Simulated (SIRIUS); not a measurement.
**NdN in SIRIUS: convergence with wave cutoff**

Input of the first run (wave cutoff 171.5 eV); the others differ in this setting and in those tied to it:

The input sirius.json:

```json
{
  "control": {
    "processing_unit": "cpu",
    "verbosity": 2,
    "num_bands_to_print": 17,
    "print_forces": true,
    "print_stress": true
  },
  "parameters": {
    "electronic_structure_method": "pseudopotential",
    "xc_functionals": ["XC_LDA_X", "XC_LDA_C_PW"],
    "gk_cutoff": 3.55,
    "pw_cutoff": 10.05,
    "ngridk": [6, 6, 6],
    "shiftk": [0, 0, 0],
    "smearing": "cold",
    "smearing_width": 0.0018374661,
    "num_bands": 17,
    "num_mag_dims": 1,
    "num_dft_iter": 100,
    "energy_tol": 1e-08,
    "density_tol": 1e-06
  },
  "iterative_solver": {
    "type": "davidson",
    "min_tolerance": 1e-10
  },
  "mixer": {
    "type": "anderson",
    "beta": 0.5,
    "max_history": 8
  },
  "settings": {
    "tol_ne": 1e-10,
    "smooth_initial_mag": true
  },
  "unit_cell": {
    "lattice_vectors": [
      [0.0, 4.84903723579, 4.84903723579],
      [4.84903723579, 0.0, 4.84903723579],
      [4.84903723579, 4.84903723579, 0.0]
    ],
    "atom_coordinate_units": "lattice",
    "atom_types": ["Nd", "N"],
    "atom_files": {
      "N": "N.json",
      "Nd": "Nd.json"
    },
    "atoms": {
      "Nd": [
        [0.5, 0.5, 0.5, 0.0, 0.0, 3.0]
      ],
      "N": [
        [0.0, 0.0, 0.0, 0.0, 0.0, 0.0]
      ]
    }
  }
}
```

Potentials or basis: JTH 2.0 LDA (PAW).

Command:

```bash
$ upf_to_json N.LDA_PW-JTH.UPF
$ upf_to_json Nd.LDA_PW-JTH.UPF
$ OMP_NUM_THREADS=1 sirius.scf --input=sirius.json --output=out.json --task=0
```

Hardware: 1 thread of Arm Neoverse V1 (shared host).

Task: The values tried are 171.5 eV, 246.9 eV, 336.1 eV, 439 eV, 555.5 eV, 685.9 eV, 905.9 eV, 1159.1 eV, loosest first. From which on does the absolute moment stay within 0.02 μB of the tightest run that finished?

Result: From 336.1 eV on.

```csv
wave cutoff,energy less the tightest run (meV/atom),pressure (GPa),absolute moment (μB),SCF cycles,CPU time (s),peak memory (GiB)
171.5 eV,7720.16,-163.51,3.27,27,58,0.24
246.9 eV,2629.94,-61.73,3.37,28,68,0.28
336.1 eV,910.52,-37.96,3.39,32,83,0.34
439 eV,241.44,-24.34,3.40,33,100,0.41
555.5 eV,40.53,-17.10,3.41,30,110,0.5
685.9 eV,7.61,-14.99,3.41,29,130,0.6
905.9 eV,4.88,-14.93,3.41,31,180,0.8
1159.1 eV,0.00,-14.92,3.41,29,230,1.1
```

Against the tightest run, the pressure stays within 0.1 GPa from 685.9 eV on. Not settled before the last step: the energy (to 1 meV/atom). The tightest run that finished is the yardstick and may itself not be fully converged.

Caveat, for the tightest run too: the magnetic or orbital state may not be the lowest. The state reached can hang on the start; a lower one may exist.
